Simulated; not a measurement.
Start of a relaxation, (111) slab as cut from the bulk (InP, Fm-3m (No. 225), (1 1 1) face):

```yaml
crystal:
  lattice:
    - [3.91760, 0.00000, 0.00000]
    - [-1.95880, 3.39274, 0.00000]
    - [0.00000, 0.00000, 24.59612]
  atoms:
    - { symbol: In, position: [0.66667, 0.33333, 0.30493] }
    - { symbol: P, position: [0.00000, 0.00000, 0.36995] }
    - { symbol: In, position: [0.33333, 0.66667, 0.43498] }
    - { symbol: P, position: [0.66667, 0.33333, 0.50000] }
    - { symbol: In, position: [0.00000, 0.00000, 0.56502] }
    - { symbol: P, position: [0.33333, 0.66667, 0.63005] }
    - { symbol: In, position: [0.66667, 0.33333, 0.69507] }
```

Computed with an electronic-structure code, DFT PBE, scalar-relativistic, plane waves, PAW. Plane waves to 420 eV, a k mesh through Γ of 9×9×1 on the computed 7-atom cell and Gaussian smearing (0.10 eV); no spin polarisation. The cell repeats along c with a dipole correction in the vacuum.

All atoms are free. The cell is fixed. Force threshold 0.02 eV/Å.

```tsv
step	E − E_final (eV)	largest force (eV/Å)
1	0.029	0.259
2	0.046	0.463
3	0.004	0.081
4	0.002	0.060
5	0.000	0.001
```

(1) What is the final structure?

## Answers

(1)
```xyz
7
Lattice="3.9176 0.0000 0.0000 -1.9588 3.3927 0.0000 0.0000 0.0000 24.5961" Properties=species:S:1:pos:R:3 pbc="T T T"
In    1.9588    1.1309    7.6198
P     0.0000    0.0000    9.1357
In    0.0000    2.2618   10.7063
P     1.9588    1.1309   12.2981
In    0.0000    0.0000   13.8898
P     0.0000    2.2618   15.4604
In    1.9588    1.1309   16.9763
```

The reference crystal is the rock-salt form of InP, which isn't its usual structure.

Cost: 1 run of about 0.46 core-minutes, on AMD EPYC 9R45 (Zen 5) (shared hosts).